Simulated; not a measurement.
**CaMn2P2**

Method: PBE with spin–orbit coupling; two-component spinors; PAW, 420 eV, 8×8×4 k-mesh, Gaussian smearing of 0.05 eV. The datasets are the program's generated set soft_2.

```
CELL_PARAMETERS angstrom
3.78750 0.00000 0.00000
-1.89375 3.28007 0.00000
0.00000 0.00000 6.77165
ATOMIC_POSITIONS crystal
Ca 0.00000 0.00000 0.00000
Mn 0.33333 0.66667 0.61627
Mn 0.66667 0.33333 0.38373
P 0.66667 0.33333 0.71794
P 0.33333 0.66667 0.28206
```

The chain of runs began from a structure of the Materials Project database, expanded in volume; all values here are this work's own. Such entries can be computed or ordered models and not known phases.

Magnetic state: ferromagnetic, site spin moments Mn 1.83 μB, along [001] (Cartesian), which lowers the symmetry.

Cell and atoms are those of this level's equilibrium.

The cell has space group P-3m1 (read at 0.01 Å). In it the stress is -0.02, -0.02, 0.01, 0.00, 0.00, 0.00 GPa and the largest force component 0.007 eV/Å. Each change below starts from this cell, without further relaxation. Stress is in GPa, positive in compression, in the order xx, yy, zz, yz, xz, xy; energies are counted from the cell above and are free energies with the smearing's entropy, which match forces and stress in a metal.

Task: What happens when atom 3 (Mn) is moved by 0.08 Å along x?

Result: The energy changes by 38.0 meV per cell, and the force on it along the shift is -0.951 eV/Å (−F/u = 11.89 eV/Å²). Stress: 0.31, 0.17, 0.11, -0.06, -0.43, 1.30.
```tsv
atom	Fx (eV/Å)	Fy	Fz
Ca1	0.035	-0.002	-0.004
Mn2	0.139	0.014	0.014
Mn3	-0.951	-0.082	0.039
P4	0.049	-0.003	-0.001
P5	0.728	0.073	-0.049
```

Task: What stress follows from an engineering strain of 3 % in xy, atoms carried along?

Result: 0.15, -0.01, 0.09, -0.03, 0.78, -1.89 GPa; the energy changes by 15.0 meV per cell.
| atom | Fx (eV/Å) | Fy | Fz |
| --- | --- | --- | --- |
| Ca1 | 0.000 | 0.000 | 0.000 |
| Mn2 | -0.251 | 0.013 | -0.001 |
| Mn3 | 0.251 | -0.013 | 0.001 |
| P4 | 0.175 | -0.009 | 0.013 |
| P5 | -0.175 | 0.009 | -0.013 |
The change of the stress over the strain gives a clamped-atom stiffness of about 63 GPa for this component.
In a harmonic crystal the energy would rise by V(½Cε² − σ₀ε), with σ₀ the stress of the unstrained cell, = 14.9 meV, which matches.

Site moments are of spin, integrated over Gaussian weights of 0.5 Å, which gives about a tenth less on f atoms than spheres do. No antiparallel order was tried.

Cost: 3 timed runs behind this (inputs of 5 atoms) took 94 s to 3.7 min of wall time each, on 4 threads of Arm Neoverse V2. Launch command: `dft run input.yaml --threads 4 --pin off --max-ram 7168MiB --backend cpu --events-out ev --progress --plain --runs-dir out`. The hosts were shared, so the times are rough. The program was a development build.
